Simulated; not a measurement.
# Telling polymorphs of InBiO3 apart by ²⁰⁹Bi

Method: Kohn–Sham DFT, PBE, plane waves and PAW, scalar-relativistic, 420 eV cutoff. Q(²⁰⁹Bi) = -516.0 mb, I = 9/2. The cells come from the COD and the Materials Project (computed, not necessarily observed phases), with the atoms as given or relaxed (PBE, cell held). Calculated pressures reach 2 GPa in size in them. Spin–orbit coupling is left out, which moves gradients at and beside heavy atoms (Bi) by some per cent and at some sites by far more.

Problem. A calculated ²⁰⁹Bi parameter set reads: |C_Q| = 178 MHz, η = 0.59. Which structure does it belong to?
A.
InBiO3
Space group Pnma (No. 62); a = 5.9546, b = 8.3864, c = 5.6018 Å.

| site | Wyckoff | site symmetry | x | y | z |
| --- | --- | --- | --- | --- | --- |
| In | 4b | -1 | 0.0000 | 0.0000 | 0.5000 |
| Bi | 4c | .m. | 0.0437 | 0.7500 | 0.9864 |
| O9 | 8d | 1 | 0.1854 | 0.4396 | 0.1736 |
| O17 | 4c | .m. | 0.9537 | 0.7500 | 0.3697 |
B.
InBiO3
```cif
data_InBiO3
_symmetry_space_group_name_H-M 'Pna2_1'
_symmetry_Int_Tables_number 33
_cell_length_a 6.0548
_cell_length_b 5.7105
_cell_length_c 8.4185
_cell_angle_alpha 90.000
_cell_angle_beta 90.000
_cell_angle_gamma 90.000
loop_
_atom_site_label
_atom_site_type_symbol
_atom_site_symmetry_multiplicity
_atom_site_Wyckoff_symbol
_atom_site_fract_x
_atom_site_fract_y
_atom_site_fract_z
In In 4 a 0.5006 0.9995 0.4848
Bi Bi 4 a 0.9388 0.9983 0.2070
O9 O 4 a 0.7929 0.8022 0.5651
O10 O 4 a 0.4491 0.1163 0.7424
O12 O 4 a 0.1619 0.1592 0.4711
```

Solution. A. InBiO3 in Pnma gives |C_Q| = 178 MHz, η = 0.59; there Bi has 3 O at 2.21–2.28 Å; also 5 O at 2.57–2.93 Å. InBiO3 in Pna2_1 gives |C_Q| = 225 MHz, η = 0.95; there Bi has 6 O at 2.26–2.76 Å.

Run times: of two timed runs behind this (inputs of 20 atoms), the shorter needed 38 s of wall time and the longer 3.7 min, on one thread of Arm Neoverse V1 or Intel Xeon Platinum 8559C (Emerald Rapids). Launch command of the longer: `dft run input.yaml --threads 1 --pin off --max-ram 3072MiB --backend cpu --events-out ev --progress --plain --runs-dir out`. The hosts were shared with other jobs. The program was a development build.
